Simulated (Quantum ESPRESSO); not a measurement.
# FeO2 under changes of volume

One of the cells (12.715 Å³/atom); the others are scaled copies at fixed shape and fractional positions:

```
Fe O
1.0
     1.49585    0.86363    4.92114
    -1.49585    0.86363    4.92114
     0.00000   -1.72726    4.92114
Fe O
1 2
Direct
  0.50000 0.50000 0.50000
  0.23208 0.23208 0.23208
  0.76792 0.76792 0.76792
```

The cell comes from a database or a generator and needn't be the stable form of this composition.

| Quantity | Value |
| --- | --- |
| Program | Quantum ESPRESSO 7.5 |
| Functional | LDA |
| Potentials or basis | GBRV 1.5 LDA |
| Cutoff | 762 eV |
| Density cutoff | 6095 eV |
| k mesh | 8 × 8 × 8 |
| Occupations | fermi-dirac, width 0.05 eV |
| Spin | collinear spin, ferromagnetic start |
| Starting moments | [3.0, 0.0, 0.0] μB |

| volume (Å³/atom) | energy over the lowest point (meV/atom) | pressure (GPa) |
| --- | --- | --- |
| 11.952 | 0.00 | -23.5 |
| 12.206 | 38.92 | -25.7 |
| 12.461 | 81.08 | -27.6 |
| 12.715 | 126.03 | -29.2 |
| 12.969 | 173.37 | -30.6 |
| 13.224 | 222.73 | -31.8 |
| 13.478 | ? | ? |

Task: What does the run at 13.478 Å³/atom give?

Result: Energy over the lowest point 273.81 meV/atom; pressure -32.7 GPa.

Worked out: A Birch-Murnaghan fit of order 3 (a polynomial in V^(-2/3)) to the other rows has no minimum within the range. It gives 273.64 meV/atom at 13.478 Å³/atom, against the run's 273.81, and -dE/dV = -32.6 GPa, against -32.7.

Energies are extrapolated to zero smearing.

Caveats: a cell with one magnetic atom can't hold antiferromagnetic order, which such compounds often take; the cell as given lies far from equilibrium (some runs).

Cost: 7 timed runs behind this (LDA single point; inputs of 3 atoms) took 2.3 to 2.9 min of wall time each (median 2.6 min), on 2 MPI ranks of Intel Xeon at 2.7 GHz. Launch command: `OMP_NUM_THREADS=1 mpirun -n 2 pw.x -nk 2 -in pw.in > pw.out`. The hosts were shared with other jobs.
